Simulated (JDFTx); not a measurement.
Crystal: HgS.

```xyz
2
Lattice="0.0000 2.9259 2.9259 2.9259 0.0000 2.9259 2.9259 2.9259 0.0000" Properties=species:S:1:pos:R:3 pbc="T T T"
Hg    0.0000    0.0000    0.0000
S     4.3888    4.3888    4.3888
```

Measurements of this composition are mostly on another form, of space group No. 152.

Below is the output of JDFTx 1.7.0 (patched build) for this cell. Logs are shortened: lines on timing, memory, paths and dates and some standing lists are left out, and cuts for length are marked.

```text
*************** JDFTx 1.7.0 (patched build) ***************

Input parsed successfully to the following command list (including defaults):
[... the input with its defaults ...]

---------- Initializing the Grid ----------
R =
[            0      5.52906      5.52906  ]
[      5.52906            0      5.52906  ]
[      5.52906      5.52906            0  ]
unit cell volume = 338.051
G =
[  -0.568197   0.568197   0.568197  ]
[   0.568197  -0.568197   0.568197  ]
[   0.568197   0.568197  -0.568197  ]
Minimum fftbox size, Smin = [  56  56  56  ]
Chosen fftbox size, S = [  56  56  56  ]

---------- Initializing tighter grid for wavefunction operations ----------
R =
[            0      5.52906      5.52906  ]
[      5.52906            0      5.52906  ]
[      5.52906      5.52906            0  ]
unit cell volume = 338.051
G =
[  -0.568197   0.568197   0.568197  ]
[   0.568197  -0.568197   0.568197  ]
[   0.568197   0.568197  -0.568197  ]
Minimum fftbox size, Smin = [  40  40  40  ]
Chosen fftbox size, S = [  40  40  40  ]

---------- Exchange Correlation functional ----------
Initalized Slater LDA exchange.
Initalized Perdew-Wang LDA correlation.

---------- Setting up pseudopotentials ----------
Width of ionic core gaussian charges (only for fluid interactions / plotting) set to 0

Reading pseudopotential file 'pseudo/Hg.upf':
  'Hg' pseudopotential, 'SLA  PW   NOGX NOGC' functional
  Generated using ONCVPSP code by D. R. Hamann
  20 valence electrons, 4 orbitals, 7 projectors, 1001 radial grid points, with lMax = 3
    5S    l: 0   occupation:  2.0   eigenvalue: -4.356959
    5P    l: 1   occupation:  6.0   eigenvalue: -2.453404
    5D    l: 2   occupation: 10.0   eigenvalue: -0.370031
    6S    l: 0   occupation:  2.0   eigenvalue: -0.261959
  Core radius for overlap checks: 1.57 bohrs.

Reading pseudopotential file 'pseudo/S.upf':
  'S' pseudopotential, 'SLA  PW   NOGX NOGC' functional
  Generated using ONCVPSP code by D. R. Hamann
  6 valence electrons, 2 orbitals, 6 projectors, 1001 radial grid points, with lMax = 2
    3S    l: 0   occupation:  2.0   eigenvalue: -0.635064
    3P    l: 1   occupation:  4.0   eigenvalue: -0.261175
  Core radius for overlap checks: 1.67 bohrs.

Initialized 2 species with 2 total atoms.

Folded 50 k-points by 1x1x1 to 50 k-points.

---------- Setting up k-points, bands, fillings ----------
No reducable k-points.
Computing the number of bands and number of electrons
Calculating initial fillings.
nElectrons:  26.000000   nBands: 19   nStates: 50

----- Setting up reduced wavefunction bases (one per k-point) -----
average nbasis = 2653.300 , ideal nbasis = 2653.131

---------- Setting up ewald sum ----------
Optimum gaussian width for ewald sums = 2.511201 bohr.
Real space sum over 1331 unit cells with max indices [  5  5  5  ]
Reciprocal space sum over 2197 terms with max indices [  6  6  6  ]

---------- Allocating electronic variables ----------
Reading n from file 'run.n' ... done
Initializing wave functions:  linear combination of atomic orbitals
Note: number of bands (19) exceeds available atomic orbitals (14)

----------- Band structure minimization -------------
Minimization will be done independently for each quantum number.

---- Minimization of quantum number:     0  [ +0.0000000 +0.0000000 +0.0000000 ]  0.040000000 ----
BandDavidson: Iter:   0  Eband: -0.193778566312697
BandDavidson: Iter:   1  Eband: -0.225336377384398  dEband: -3.155781e-02
BandDavidson: Iter:   2  Eband: -0.232489845235687  dEband: -7.153468e-03
BandDavidson: Iter:   3  Eband: -0.234036294306393  dEband: -1.546449e-03
[... 704 lines of inner loops ...]
BandDavidson: Iter:  10  Eband: -0.232935035048590  dEband: -1.412947e-06
BandDavidson: Iter:  11  Eband: -0.232935633667770  dEband: -5.986192e-07
BandDavidson: Converged (dEband<1.000000e-06)
	FillingsUpdate:  mu: +0.297647616  nElectrons: 26.000000
WARNING: these k-points are no uniform mesh, so that mu and the fillings of partly filled bands are only those of these points: take mu from the calculation that made the density or potential.

Dumping 'bands.eigStats' ...
	eMin: -3.916518 at state 1 ( [ +0.071429 +0.000000 +0.071429 ] spin 0 )
	HOMO: +0.295760 at state 20 ( [ +0.000000 +0.000000 +0.000000 ] spin 0 )
	mu  : +0.297648
	LUMO: +0.310015 at state 19 ( [ +0.046875 +0.046875 +0.093750 ] spin 0 )
	eMax: +0.751673 at state 10 ( [ +0.500000 +0.250000 -0.250000 ] spin 0 )
	HOMO-LUMO gap: +0.014256
	Optical gap  : +0.015416 at state 19 ( [ +0.046875 +0.046875 +0.093750 ] spin 0 )
Done!
[note: mu, HOMO and LUMO in a band run belong to the points of the path alone and aren't those of the crystal]
```

**Question.** Write the input and the command behind it.

**Answer.** Band structure with LDA, no spin polarisation. The files as run (others can give the same):

bands.in
```
lattice \
    0.0000000000     5.5290551817     5.5290551817 \
    5.5290551817     0.0000000000     5.5290551817 \
    5.5290551817     5.5290551817     0.0000000000
coords-type Lattice
ion Hg     0.0000000000     0.0000000000     0.0000000000 1
ion S      0.7500000000     0.7500000000     0.7500000000 1

ion-species pseudo/Hg.upf
ion-species pseudo/S.upf
elec-cutoff 30 240
elec-ex-corr lda-PW
elec-smearing Fermi 0.0018374661
elec-n-bands 19
electronic-minimize nIterations 30 energyDiffThreshold 1e-06
davidson-band-ratio 1.3
forces-output-coords Cartesian
include path.kpoints
symmetries none
fix-electron-density run.$VAR

dump-name bands.$VAR
dump End Ecomponents EigStats BandEigs Kpoints Forces
```

path.kpoints
```
kpoint +0.0000000000 +0.0000000000 +0.0000000000 0.020000000000
kpoint +0.0714285714 +0.0000000000 +0.0714285714 0.020000000000
kpoint +0.1428571429 +0.0000000000 +0.1428571429 0.020000000000
kpoint +0.2142857143 +0.0000000000 +0.2142857143 0.020000000000
kpoint +0.2857142857 +0.0000000000 +0.2857142857 0.020000000000
kpoint +0.3571428571 +0.0000000000 +0.3571428571 0.020000000000
kpoint +0.4285714286 +0.0000000000 +0.4285714286 0.020000000000
kpoint +0.5000000000 +0.0000000000 +0.5000000000 0.020000000000
kpoint +0.5000000000 +0.0833333333 +0.5833333333 0.020000000000
kpoint +0.5000000000 +0.1666666667 +0.6666666667 0.020000000000
kpoint +0.5000000000 +0.2500000000 +0.7500000000 0.020000000000
kpoint +0.4375000000 +0.3125000000 +0.7500000000 0.020000000000
kpoint +0.3750000000 +0.3750000000 +0.7500000000 0.020000000000
kpoint +0.3281250000 +0.3281250000 +0.6562500000 0.020000000000
kpoint +0.2812500000 +0.2812500000 +0.5625000000 0.020000000000
kpoint +0.2343750000 +0.2343750000 +0.4687500000 0.020000000000
kpoint +0.1875000000 +0.1875000000 +0.3750000000 0.020000000000
kpoint +0.1406250000 +0.1406250000 +0.2812500000 0.020000000000
kpoint +0.0937500000 +0.0937500000 +0.1875000000 0.020000000000
kpoint +0.0468750000 +0.0468750000 +0.0937500000 0.020000000000
kpoint +0.0000000000 +0.0000000000 +0.0000000000 0.020000000000
kpoint +0.0833333333 +0.0833333333 +0.0833333333 0.020000000000
kpoint +0.1666666667 +0.1666666667 +0.1666666667 0.020000000000
kpoint +0.2500000000 +0.2500000000 +0.2500000000 0.020000000000
kpoint +0.3333333333 +0.3333333333 +0.3333333333 0.020000000000
kpoint +0.4166666667 +0.4166666667 +0.4166666667 0.020000000000
kpoint +0.5000000000 +0.5000000000 +0.5000000000 0.020000000000
kpoint +0.5250000000 +0.4500000000 +0.5250000000 0.020000000000
kpoint +0.5500000000 +0.4000000000 +0.5500000000 0.020000000000
kpoint +0.5750000000 +0.3500000000 +0.5750000000 0.020000000000
kpoint +0.6000000000 +0.3000000000 +0.6000000000 0.020000000000
kpoint +0.6250000000 +0.2500000000 +0.6250000000 0.020000000000
kpoint +0.5625000000 +0.2500000000 +0.6875000000 0.020000000000
kpoint +0.5000000000 +0.2500000000 +0.7500000000 0.020000000000
kpoint +0.5000000000 +0.2916666667 +0.7083333333 0.020000000000
kpoint +0.5000000000 +0.3333333333 +0.6666666667 0.020000000000
kpoint +0.5000000000 +0.3750000000 +0.6250000000 0.020000000000
kpoint +0.5000000000 +0.4166666667 +0.5833333333 0.020000000000
kpoint +0.5000000000 +0.4583333333 +0.5416666667 0.020000000000
kpoint +0.5000000000 +0.5000000000 +0.5000000000 0.020000000000
kpoint +0.4791666667 +0.4791666667 +0.5416666667 0.020000000000
kpoint +0.4583333333 +0.4583333333 +0.5833333333 0.020000000000
kpoint +0.4375000000 +0.4375000000 +0.6250000000 0.020000000000
kpoint +0.4166666667 +0.4166666667 +0.6666666667 0.020000000000
kpoint +0.3958333333 +0.3958333333 +0.7083333333 0.020000000000
kpoint +0.3750000000 +0.3750000000 +0.7500000000 0.020000000000
kpoint +0.6250000000 +0.2500000000 +0.6250000000 0.020000000000
kpoint +0.5833333333 +0.1666666667 +0.5833333333 0.020000000000
kpoint +0.5416666667 +0.0833333333 +0.5416666667 0.020000000000
kpoint +0.5000000000 +0.0000000000 +0.5000000000 0.020000000000
```

Potentials or basis: PseudoDojo-SR-LDA-0.4.1-standard with smoothed tails.
Launch:
```console
$ jdftx -c 1 -i bands.in -o bands.out
```

Caveat: spin-orbit coupling is left out, which moves the levels of the heavy elements.

The LDA band structure behind this (2 atoms in its input) took 25 s of wall time on one thread of Arm Neoverse V2. The host was shared, so the time is rough.
